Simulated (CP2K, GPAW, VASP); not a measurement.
Zn: 3 runs at one level of theory

```
Zn
1.0
     2.67000    0.00000    0.00000
    -1.33500    2.31229    0.00000
     0.00000    0.00000    4.96600
Zn
2
Direct
  0.66667 0.33333 0.75000
  0.33333 0.66667 0.25000
```

Alike in all runs: task single point; functional RPBE; k mesh 11 × 11 × 6; occupations gaussian, width 0.05 eV; no spin polarisation; no spin-orbit coupling. Pressure is positive in compression and, in plane waves, holds the error of the finite cutoff.

```tsv
program and potentials	plane-wave cutoff (eV)	notes	pressure (GPa)
VASP, PBE PAW files Zn_GW, 550 eV	550	potentials made for PBE	2.28
CP2K, POTENTIAL_UZH Zn GTH-PBE-q12; TZVP-MOLOPT-PBE-GTH basis	-	atomic basis; potentials made for PBE	2.28
GPAW, the program's PAW data sets (release 1.2.1) made for this functional	600	-	2.37
```

The pressure spans 2.28 (CP2K, POTENTIAL_UZH Zn GTH-PBE-q12; TZVP-MOLOPT-PBE-GTH basis) to 2.37 GPa (GPAW, the program's PAW data sets (release 1.2.1) made for this functional). Rows in atomic bases carry the error of their basis and grid, which can be large.

The functional is the same throughout but for its coding, so the spread measures potentials, basis and numerics; runs on potential files found faulty are left out.

All three runs put the hexagonal zinc cell under compression, at 2.28 to 2.37 GPa, so RPBE favours a larger volume than the one supplied. The spread is small beside the pressure itself, which makes the expansion a property of the functional rather than of any one potential or basis. The cell is close to the measured one, so the result fits RPBE's known tendency to underbind solids: its exchange strongly rewards density gradients and thus favours more separated atoms. Zinc probably shows this readily because its filled d shell adds little to cohesion, leaving the bonding to a nominally closed s shell that binds only through s–p mixing. Missing dispersion attraction between the polarisable d shells may add to the outward push, but these pressures cannot separate it from the exchange error. Nor does a single pressure show how the stress divides between the basal plane and the c axis, and since zinc is much softer along c, the relaxed cell could change shape as well as volume.

Wall-clock times with 2 atoms in the input: RPBE single point in GPAW, 33 s on one thread of Arm Neoverse V1. Each time covers all that its run computed. The hosts were shared, so the times are rough.
